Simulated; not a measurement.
# Ti3AlC: how the free axis answers a strain

Ti3AlC, Pm-3m, a = 4.179 Å. The structure is a Materials Project entry; whether it is the stable form wasn't checked. The program: PBE, PAW, 420 eV, Γ-centred 8×8×8 mesh on 5 atoms, Gaussian smearing 0.10 eV; no spin polarisation. Series: biaxial strain in the a-b plane, c and atoms relaxed; x is the strain in per cent. y is the change of c in per cent of 4.179 Å.

```
x (%) y (%)
 -3.0   1.42
 -2.0   0.90
 -1.0   0.44
  0.0   0.00
  1.0      ?
  2.0  -0.83
  3.0  -1.25
```

Q: Fit y = c1 x + c2 x² to the other rows, say what c1 measures, and predict the missing y.

A: Least squares on the rows shown. y = −0.4408 x + 0.009278 x². With no stress along c, c1 = −2C12/C11 = -0.441. At x = 1.0 the fit asked for gives -0.43 %. The run gave -0.42 %, so the fit is 0.01 % too low, within the rms miss on the fitted rows (0.01 %).

Run times: 7 of the runs behind this (inputs of 5 atoms) took 4.1 to 37 s of wall time each (median 36 s), on one thread of Arm Neoverse V2 or Intel Xeon at 2.7 GHz. The hosts were shared, and the program was a development build.
